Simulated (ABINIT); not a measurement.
The system is HgS.

```
CELL_PARAMETERS angstrom
0.00000 2.79076 2.79076
2.79076 0.00000 2.79076
2.79076 2.79076 0.00000
ATOMIC_POSITIONS crystal
Hg 0.00000 0.00000 0.00000
S 0.50000 0.50000 0.50000
```

Measurements of this composition are mostly on another form, of space group No. 152.

Base run:

| Quantity | Value |
| --- | --- |
| Program | ABINIT 10.8.3 (patched build) |
| Functional | RPBE |
| Potentials or basis | JTH PAW PBE v2.0 |
| Cutoff | 544 eV |
| k mesh | 8 × 8 × 8 |
| Occupations | fermi-dirac, width 0.05 eV |
| Spin | no spin polarisation |

Its results: band gap on the k mesh none (metal or under the smearing width); pressure 1.9 GPa.

**Question.** After a change of settings the same cell gave: band gap on the k mesh none (metal or under the smearing width); pressure -0.6 GPa. Which change was it?
A. functional from RPBE to LDA; potentials or basis from JTH PAW PBE v2.0 to PseudoDojo NC SR LDA v0.4 stringent; cutoff from 544 eV to 816 eV; valence electrons from 18 to 26
B. functional from RPBE to PW91
C. functional from RPBE to AM05
D. functional from RPBE to WC

**Answer.** B.

PW91 binds more tightly than RPBE, so the same cell stands under less pressure.

Caveats: the PAW data sets were made with another functional, which shifts forces and pressure a little; spin-orbit coupling is left out, which moves the levels of the heavy elements.

Cost: 9 timed runs behind this (inputs of 2 atoms) took 29 s to 12 min of wall time each (median 1.9 min), on one thread of Arm Neoverse N1 or Arm Neoverse V1. Of these: PBE single point (2 runs), 29 to 48 s each; RPBE band structure, 84 s; AM05 band structure, 2.4 min; WC band structure with spin-orbit coupling, 12 min. This isn't a like-for-like benchmark. The hosts were shared, so the times are rough.
